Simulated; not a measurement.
KSi2HO5 — ¹⁷O NMR of the central transition

Cell: a Materials Project structure (computed, not necessarily an observed phase), taken as it stands.

Space group Pna2_1 (No. 33); a = 12.6501, b = 4.8730, c = 8.3365 Å.

```
site  Wyckoff  site symmetry       x       y       z
   K       4a              1  0.5415  0.9610  0.2504
 Si5       4a              1  0.6927  0.4699  0.5644
 Si6       4a              1  0.1831  0.0325  0.9405
   H       4a              1  0.0141  0.0256  0.5010
 O17       4a              1  0.8109  0.0692  0.2520
 O21       4a              1  0.7887  0.2459  0.5459
 O22       4a              1  0.2815  0.2535  0.9590
 O29       4a              1  0.5814  0.3355  0.5068
 O30       4a              1  0.0709  0.1540  0.9931
```

One atom of each set is listed.

Method: Kohn–Sham DFT, r2SCAN, plane waves and PAW, scalar-relativistic, 500 eV cutoff, Γ-centred 2×5×3 k-points, Fermi–Dirac smearing 0.02 eV.

¹⁷O has I = 5/2 and Q = -25.58 mb (Pyykkö 2018); at 16.4 T its Larmor frequency is ν₀ = 94.7 MHz. Only the quadrupole interaction is simulated: positions count from each site's isotropic chemical shift, and J coupling is left out, as are shift anisotropy and dipolar coupling, which fast spinning averages.

Problem. Simulate the second-order pattern (fast magic-angle spinning, Gaussian broadening 0.07 kHz) of site O30 (1 Si at 1.60 Å; also 1 H at 1.39 Å, 2 K at 2.87–2.89 Å).

Solution. The calculation gives C_Q = -3.17 MHz and η = 0.48, so ν_Q = 0.475 MHz and the centre of gravity lies at -7.23 ppm (-0.685 kHz).

```json
{"offset (kHz)": "-1.734", "height": "0"}
{"offset (kHz)": "-1.677", "height": "2"}
{"offset (kHz)": "-1.620", "height": "7"}
{"offset (kHz)": "-1.562", "height": "9"}
{"offset (kHz)": "-1.505", "height": "9"}
{"offset (kHz)": "-1.448", "height": "9"}
{"offset (kHz)": "-1.391", "height": "10"}
{"offset (kHz)": "-1.334", "height": "12"}
{"offset (kHz)": "-1.277", "height": "24"}
{"offset (kHz)": "-1.220", "height": "32"}
{"offset (kHz)": "-1.163", "height": "35"}
{"offset (kHz)": "-1.106", "height": "38"}
{"offset (kHz)": "-1.049", "height": "42"}
{"offset (kHz)": "-0.992", "height": "51"}
{"offset (kHz)": "-0.935", "height": "82"}
{"offset (kHz)": "-0.878", "height": "100"}
{"offset (kHz)": "-0.821", "height": "80"}
{"offset (kHz)": "-0.764", "height": "72"}
{"offset (kHz)": "-0.706", "height": "70"}
{"offset (kHz)": "-0.649", "height": "71"}
{"offset (kHz)": "-0.592", "height": "77"}
{"offset (kHz)": "-0.535", "height": "92"}
{"offset (kHz)": "-0.478", "height": "96"}
{"offset (kHz)": "-0.421", "height": "76"}
{"offset (kHz)": "-0.364", "height": "64"}
{"offset (kHz)": "-0.307", "height": "57"}
{"offset (kHz)": "-0.250", "height": "53"}
{"offset (kHz)": "-0.193", "height": "49"}
{"offset (kHz)": "-0.136", "height": "45"}
{"offset (kHz)": "-0.079", "height": "30"}
{"offset (kHz)": "-0.022", "height": "5"}
{"offset (kHz)": "0.035", "height": "0"}
```

The largest force is 0.6 eV/Å, so the atoms aren't at the calculated equilibrium and relaxing them would move these values.

Run time: the run behind this (36 atoms in its input) needed 5.4 min on one thread of Arm Neoverse V2. Command: `dft run input.yaml --threads 1 --pin off --max-ram 2560MiB --backend cpu --events-out ev --progress --plain --runs-dir out`. The host was shared, and the program was a development build.
